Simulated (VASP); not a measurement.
**LiBr: single point with PBEsol**

LiBr:

```
CELL_PARAMETERS angstrom
4.13987 0.00000 0.00000
-2.06994 3.58523 0.00000
0.00000 0.00000 6.49249
ATOMIC_POSITIONS crystal
Li 0.66667 0.33333 0.87688
Li 0.33333 0.66667 0.37688
Br 0.66667 0.33333 0.49812
Br 0.33333 0.66667 0.99812
```

The cell comes from a database or a generator and needn't be the stable form of this composition.

The cell isn't the ideal one: strain +0.000 along x and y, -0.030 along z, atoms carried along.

| Quantity | Value |
| --- | --- |
| Program | VASP 6.6.1 |
| Task | single point |
| Functional | PBEsol |
| Potentials or basis | VASP PAW PBE potentials, release 64 (Li_sv, Br) |
| Cutoff | 520 eV |
| k mesh | 6 × 6 × 4 |
| Occupations | gaussian, width 0.05 eV |
| Spin | no spin polarisation |
| Dipole correction | no |
| Further INCAR settings | ALGO = Normal; EDIFF = 1e-06; NBANDS = 18 |

```json
{"Largest force": "0.100 eV/Å", "Band gap on the k mesh": "4.86 eV, direct"}
```

Forces in eV/Å, atoms in the order of the input:
```
Li   0.000  0.000  0.100
Li   0.000  0.000  0.100
Br   0.000  0.000 -0.100
Br   0.000  0.000 -0.100
```

Levels at points of the mesh, in eV from the valence-band top:
| k point | band 8 | band 9 | band 10 | band 11 | band 12 | band 13 |
| --- | --- | --- | --- | --- | --- | --- |
| (0.00, 0.00, 0.00) | -0.10 | -0.10 | 0.00 | 4.86 | 6.80 | 8.47 |
| (0.50, 0.00, 0.00) | -1.10 | -0.73 | -0.40 | 6.70 | 6.73 | 7.77 |
| (0.00, 0.00, 0.50) | -0.32 | -0.32 | -0.32 | 6.19 | 6.19 | 8.70 |
| (0.50, 0.00, 0.50) | -0.78 | -0.68 | -0.68 | 6.18 | 6.18 | 8.52 |

Wall time 26 s on 1 thread of Intel(R) Xeon(R) Platinum 8488C (Sapphire Rapids), with other jobs on the host, peak memory 0.21 GiB.

Caveat: the PAW data sets were made with another functional, which shifts forces and pressure a little. A k mesh can miss the band edges.
